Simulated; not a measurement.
All cells below were computed with PBE (plane-wave PAW, no spin polarisation, atoms fixed as given).

Task: Rank them by pressure, from most stretched to most compressed.
A.
BI3 (420 eV, 4×4×4 mesh on the cell that ran, as a rule the primitive one, gaussian 0.0393 eV)
```cif
data_structure
_symmetry_space_group_name_H-M 'P6_3/m'
_symmetry_Int_Tables_number 176
_cell_length_a 7.0733
_cell_length_b 7.0733
_cell_length_c 7.4510
_cell_angle_alpha 90.000
_cell_angle_beta 90.000
_cell_angle_gamma 120.000
_cell_volume 322.85
loop_
_atom_site_label
_atom_site_type_symbol
_atom_site_symmetry_multiplicity
_atom_site_Wyckoff_symbol
_atom_site_fract_x
_atom_site_fract_y
_atom_site_fract_z
_atom_site_occupancy
B1 B 2 c 0.33333 0.66667 0.25000 1
I1 I 6 h 0.03930 0.35700 0.25000 1
```
B.
LiPN2 (420 eV, 7×7×7 mesh on the cell that ran, as a rule the primitive one, fermi-dirac 0.1 eV)
```cif
data_structure
_symmetry_space_group_name_H-M 'I-42d'
_symmetry_Int_Tables_number 122
_cell_length_a 4.5801
_cell_length_b 4.5801
_cell_length_c 7.1260
_cell_angle_alpha 90.000
_cell_angle_beta 90.000
_cell_angle_gamma 90.000
_cell_volume 149.48
loop_
_atom_site_label
_atom_site_type_symbol
_atom_site_symmetry_multiplicity
_atom_site_Wyckoff_symbol
_atom_site_fract_x
_atom_site_fract_y
_atom_site_fract_z
_atom_site_occupancy
N1 N 8 d 0.66990 0.75000 0.62500 1
P1 P 4 a 0.00000 0.00000 0.00000 1
Li1 Li 4 b 0.50000 0.50000 0.00000 1
```
C.
ScPt3 (420 eV, 8×8×8 mesh on the cell that ran, as a rule the primitive one, fermi-dirac 0.1 eV)
```cif
data_structure
_symmetry_space_group_name_H-M 'Pm-3m'
_symmetry_Int_Tables_number 221
_cell_length_a 4.0159
_cell_length_b 4.0159
_cell_length_c 4.0159
_cell_angle_alpha 90.000
_cell_angle_beta 90.000
_cell_angle_gamma 90.000
_cell_volume 64.77
loop_
_atom_site_label
_atom_site_type_symbol
_atom_site_symmetry_multiplicity
_atom_site_Wyckoff_symbol
_atom_site_fract_x
_atom_site_fract_y
_atom_site_fract_z
_atom_site_occupancy
Pt1 Pt 3 c 0.00000 0.50000 0.50000 1
Sc1 Sc 1 a 0.00000 0.00000 0.00000 1
```

Result: C (-1.3 GPa), A (0.3 GPa), B (3.0 GPa).

Origins: ScPt3, a known structure type with other elements, at an estimated volume; LiPN2, a database entry at a rescaled volume; BI3, a database entry at a rescaled volume.

Time and hardware: 3 timed runs behind this (inputs of 4 to 8 atoms) took 27 s to 1.8 min of wall time each, on one thread (processor not recorded). The program was a development build.
